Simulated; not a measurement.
# BaO: one cell under several functionals

Aim: hold the geometry of BaO and change the functional (LDA, PBEsol, PBE), with LAPW and PAW, to see how pressure and electronic structure move. Some runs scale the volume too.

Computed with an electronic-structure code (DFT, scalar-relativistic, functionals as named in each step, unless a step's input says otherwise).

## 1. The structure to begin with

It takes space group Fm-3m (No. 225, cubic). Conventional cell: a = 5.581 Å, b = 5.581 Å, c = 5.581 Å, α = 90.00°, β = 90.00°, γ = 90.00°. Ba (site symmetry m-3m) is surrounded by 6 O at 2.79 Å. Around O (site symmetry m-3m) lie 6 Ba at 2.79 Å.

Coordinates:

```xyz
2
Lattice="0.0000 2.7904 2.7904 2.7904 0.0000 2.7904 2.7904 2.7904 0.0000" Properties=species:S:1:pos:R:3 pbc="T T T"
Ba    0.0000    0.0000    0.0000
O     2.7904    2.7904    2.7904
```

Atoms are numbered in the order of the input: Ba1, O2.

## 2. LDA, LAPW

Contents of input.yaml:

```yaml
crystal:
  lattice:
    - [0.0, 2.7903917095, 2.7903917095]
    - [2.7903917095, 0.0, 2.7903917095]
    - [2.7903917095, 2.7903917095, 0.0]
  atoms:
    - { symbol: Ba, position: [0.0, 0.0, 0.0] }
    - { symbol: O, position: [0.5, 0.5, 0.5] }
kpoints:
  mp_grid: { grid: [8, 8, 8] }
  band_path:
    path:
      - [0.0, 0.0, 0.0]
      - [0.5, 0.0, 0.5]
      - [0.625, 0.25, 0.625]
      - [0.375, 0.375, 0.75]
      - [0.0, 0.0, 0.0]
      - [0.5, 0.5, 0.5]
      - [0.5, 0.25, 0.75]
      - [0.5, 0.0, 0.5]
    npoints: 5
scf:
  occupations: { method: fermi_dirac, width: 0.02 }
hamiltonian:
  xc: lda
  pseudopotentials: { kind: all_electron, lapw: { basis_error: 0.00025 } }
output:
  forces: true
  stress: true
  eigenvalues: true
```

## 3. LDA, PAW

Changes to input.yaml since step 2:

```diff
@@ -25,3 +25,3 @@
   xc: lda
-  pseudopotentials: { kind: all_electron, lapw: { basis_error: 0.00025 } }
+  pseudopotentials: { kind: paw }
 output:
@@ -30 +30,2 @@
   eigenvalues: true
+  efg: { contact_densities: true }
```

## 4. PBEsol, LAPW

Changes to input.yaml since step 3:

```diff
@@ -24,4 +24,4 @@
 hamiltonian:
-  xc: lda
-  pseudopotentials: { kind: paw }
+  xc: pbesol
+  pseudopotentials: { kind: all_electron, lapw: { basis_error: 0.00025 } }
 output:
@@ -30,2 +30 @@
   eigenvalues: true
-  efg: { contact_densities: true }
```

## 5. PBEsol, PAW

Changes to input.yaml since step 4:

```diff
@@ -25,3 +25,3 @@
   xc: pbesol
-  pseudopotentials: { kind: all_electron, lapw: { basis_error: 0.00025 } }
+  pseudopotentials: { kind: paw }
 output:
@@ -30 +30,2 @@
   eigenvalues: true
+  efg: { contact_densities: true }
```

## 6. PBE, LAPW

Changes to input.yaml since step 5:

```diff
@@ -24,4 +24,4 @@
 hamiltonian:
-  xc: pbesol
-  pseudopotentials: { kind: paw }
+  xc: pbe
+  pseudopotentials: { kind: all_electron, lapw: { basis_error: 0.00025 } }
 output:
@@ -30,2 +30 @@
   eigenvalues: true
-  efg: { contact_densities: true }
```

## 7. PBE, PAW

Changes to input.yaml since step 6:

```diff
@@ -25,3 +25,3 @@
   xc: pbe
-  pseudopotentials: { kind: all_electron, lapw: { basis_error: 0.00025 } }
+  pseudopotentials: { kind: paw }
 output:
@@ -30 +30,2 @@
   eigenvalues: true
+  efg: { contact_densities: true }
```

## 8. PBE, LAPW, volume × 1.04

Contents of input.yaml:

```yaml
crystal:
  lattice:
    - [0.0, 2.8271116008, 2.8271116008]
    - [2.8271116008, 0.0, 2.8271116008]
    - [2.8271116008, 2.8271116008, 0.0]
  atoms:
    - { symbol: Ba, position: [0.0, 0.0, 0.0] }
    - { symbol: O, position: [0.5, 0.5, 0.5] }
kpoints:
  mp_grid: { grid: [8, 8, 8] }
scf:
  occupations: { method: fermi_dirac, width: 0.02 }
hamiltonian:
  xc: pbe
  pseudopotentials: { kind: all_electron, lapw: { basis_error: 0.00025 } }
output:
  forces: true
  stress: true
  eigenvalues: true
```

## 9. PBE, PAW, volume × 1.04

Changes to input.yaml since step 8:

```diff
@@ -14,3 +14,3 @@
   xc: pbe
-  pseudopotentials: { kind: all_electron, lapw: { basis_error: 0.00025 } }
+  pseudopotentials: { kind: paw }
 output:
@@ -19 +19,2 @@
   eigenvalues: true
+  efg: { contact_densities: true }
```

(Steps that only read results are left out.)

Q: Predict the outcome of this session. Wanted: pressure, LDA; pressure, PBEsol; pressure, PBE; pressure, PBE, LAPW, volume × 1.04; gap, LDA; gap, PBEsol; gap, PBE.

The runs gave:

| quantity | value |
| --- | --- |
| pressure, LDA (LAPW) | -5.70 GPa |
| pressure, PBEsol (LAPW) | -3.41 GPa |
| pressure, PBE (LAPW) | -0.26 GPa |
| pressure, PBE, LAPW, volume × 1.04 | -2.69 GPa |
| gap, LDA | 1.98 eV |
| gap, PBEsol | 2.01 eV |
| gap, PBE | 2.11 eV |

**Reading.** At the same cell the pressure rises in the order LDA (-5.7 GPa) < PBEsol (-3.4 GPa) < PBE (-0.3 GPa) (LAPW): the lower it is, the smaller the cell that the functional wants. Gaps: LDA 1.98, PBEsol 2.01, PBE 2.11 eV. These are Kohn-Sham gaps without spin-orbit coupling, though the cell holds Ba. A straight line through the two PBE volumes puts zero pressure near 21.64 Å³/atom. PAW stays within 0.01 GPa of LAPW; they differ most under LDA. Spin-orbit coupling is left out, though the cell holds Ba.

**Sources of the measured values.**

The structural target is the cubic cell of rock-salt barium oxide. Reference works give $a = 5.534$ Å [6] and $0.5539$ nm [7], which differ by only 0.1%, and a Ba–O distance of $2.77$ Å [8] that fits either. They are suited to judging a functional's general error in cell size, not to ranking functionals that differ by a few thousandths of an ångström. Two related compiled values are less sound. An old molar volume of $25.37$ cm³/mol [16] is slightly smaller than either cell implies, and a density of $5.72$ g/cm³ [10] is about 5% below that of the ideal crystal.

The gap needs the most care. Compiled values are $3.985$ eV at 2 K for the direct gap at X [4], probably the energy of the exciton line and not the interband gap itself, and $3.8$ eV at 300 K [14], an old optical value. An older absorption edge of $4.4$ eV [13] is high against the usual optical value of about 4 eV. Oxygen K-edge emission and absorption, read from second-derivative maxima, gave $4.8$ eV on a commercial powder of 99% purity with surface carbonation [12]. That paper's calculations indicate that the core hole leaves the conduction-band onset unmoved [12]. Even so, the result is too far above the optical values for exciton binding to explain, and it is a doubtful benchmark for the bulk gap. The 2 K value is the better guide to the optical onset; a quasiparticle gap without electron–hole attraction should lie somewhat higher.

The refractive index at 589 nm is $1.9841$ [9], to be compared with a calculation at that wavelength, not with the static electronic limit.

For phonon calculations, the compiled heat capacity $C_p$ is $47.8$ J/(mol K) at 298.15 K [5]. The standard entropy is given as $70.4$ [1] and $72.1 \pm 0.4$ J/(mol K) [3], both at 298 K; a further entry, $16.8$ cal/(mol K) [2], matches the lower figure. The lower level is the older one, and the higher value is to be preferred. The high-temperature thermodynamic Grüneisen parameter, $1.50$ [11], corresponds to an average over modes, not to any single phonon.

An old sublimation enthalpy of $89$ kcal/mol at 1650 K [15] is lower than later values and is a poor test of cohesion.

Sources

[1] a printed reference work, on standard thermochemical data of inorganic substances
[2] a printed reference work, on standard thermodynamic formation data of inorganic substances
[3] a printed reference work, on thermochemical data of barium and beryllium compounds
[4] a printed reference work, on optical properties of alkaline earth chalcogenide phosphors
[5] a printed reference work, on standard thermochemical properties of inorganic substances
[6] a printed reference work, on ionic crystal lattice energies and lattice constants
[7] a printed reference work, on crystal structures of compound semiconductors and lattice constants
[8] a printed reference work, on lattice spacings and radii of ionic crystals
[9] a printed reference work, on refractive indices of inorganic crystals by wavelength
[10] a printed reference work, on physical properties of inorganic compounds
[11] a printed reference work, on thermal conductivity of rocksalt structure crystals
[12] "Electronic structure of alkaline earth and post-transition metal oxides" (2009, arXiv:0908.1581)
[13] a printed reference work, on optical absorption edges and band gaps of solids
[14] a printed reference work, on Electrical and thermal properties of semiconductor materials
[15] a printed reference work, on phase transition enthalpies of elements and compounds
[16] a printed reference work, on High-pressure olivine to spinel transformations in oxides

Time and hardware: 8 timed runs behind this (inputs of 2 atoms) took 2.7 to 8.4 s of wall time each (median 4.9 s), on one thread (processor not recorded). The program was a development build.
